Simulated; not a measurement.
Quadrupolar parameters in Ba₂SrTi₃O₉

The cell is a computed structure from the Materials Project (it need not be an observed phase), atoms as given.

Space group Cmm2 (No. 35); a = 5.6444, b = 16.9095, c = 4.0980 Å.

```
site  Wyckoff  site symmetry       x       y       z
  Ba       4e            m..  0.5000  0.8330  0.9950
  Sr       2a            mm2  0.0000  0.0000  0.0048
 Ti4       4e            m..  0.5000  0.3353  0.5137
 Ti6       2b            mm2  0.5000  0.0000  0.5143
  O7       4e            m..  0.5000  0.3374  0.9645
  O9       2b            mm2  0.5000  0.0000  0.9644
 O10       8f              1  0.2470  0.9183  0.4730
 O11       4c            ..2  0.7500  0.7500  0.4781
```

One atom of each set is listed; the run and its k-mesh use a cell of 15 atoms with edges of 8.91, 8.91, 4.10 Å.

Computed with an electronic-structure code: DFT, PBE, plane waves and PAW (field gradients read without the response of the frozen cores, which leaves them typically 4 to 6 % off), scalar-relativistic, 420 eV cutoff, Γ-centred 4×4×5 k-points, Fermi–Dirac smearing 0.02 eV.

C_Q = eQV_zz/h, which is 24.18 MHz for Q = 1 b and V_zz = 10²¹ V/m²; η = (V_xx − V_yy)/V_zz.

137Ba: I = 3/2, Q = 236.0 mb; Sr-87: I = 9/2, Q = 305.0 mb; ⁴⁹Ti: I = 7/2, Q = 247.0 mb; 17O: I = 5/2, Q = -25.58 mb. Q values from Pyykkö, Mol. Phys. 116, 1328 (2018).

Task: Give the quadrupolar parameters of the distinct sites.

Result: 

| site | atoms | first shell | V_zz (10²¹ V/m²) | η | C_Q (MHz) |
| --- | --- | --- | --- | --- | --- |
| Ba | 2 | 12 O at 2.81–2.95 Å | 1.13 | 0.11 | 6.47 |
| Sr | 1 | 12 O at 2.75–2.93 Å | 0.99 | 0.78 | 7.29 |
| Ti4 | 2 | 6 O at 1.85–2.25 Å | 1.29 | 0.28 | 7.72 |
| Ti6 | 1 | 6 O at 1.84–2.25 Å | 1.44 | 0.67 | 8.61 |
| O7 | 2 | 2 Ti at 1.85–2.25 Å, angle 178°; also 1 Sr at 2.75 Å, 3 Ba at 2.83–2.88 Å | 1.65 | 0.23 | -1.02 |
| O9 | 1 | 2 Ti at 1.84–2.25 Å, angle 180°; also 2 Ba at 2.83 Å, 2 Sr at 2.83 Å | 1.41 | 0.45 | -0.873 |
| O10 | 4 | 2 Ti at 1.98–1.99 Å, angle 170°; also 2 Sr at 2.75–2.93 Å, 2 Ba at 2.82–2.95 Å | 2.54 | 0.12 | -1.57 |
| O11 | 2 | 2 Ti at 2.02 Å, angle 172°; also 4 Ba at 2.81–2.91 Å | 2.92 | 0.33 | -1.80 |

At O7, O9, O10 and O11 V_zz points along the line of its two bonds (within 4°) in each case. At Ti4 and Ti6 V_zz points along its shortest bond, to O (within 1°) in each case.

Without spin–orbit coupling (the program notes it for Ba and Sr) the gradients can shift by some per cent, and by up to a factor of two, as the program warns.

Cost: the run behind this (15 atoms in its input) needed 33 s of wall time on one thread of Intel Xeon Platinum 8375C (Ice Lake), with a peak memory of 0.65 GiB. Launch command: `dft run input.yaml --threads 1 --pin off --max-ram 3072MiB --backend cpu --events-out ev --progress --plain --runs-dir out`. The host was shared, and the program was a development build.
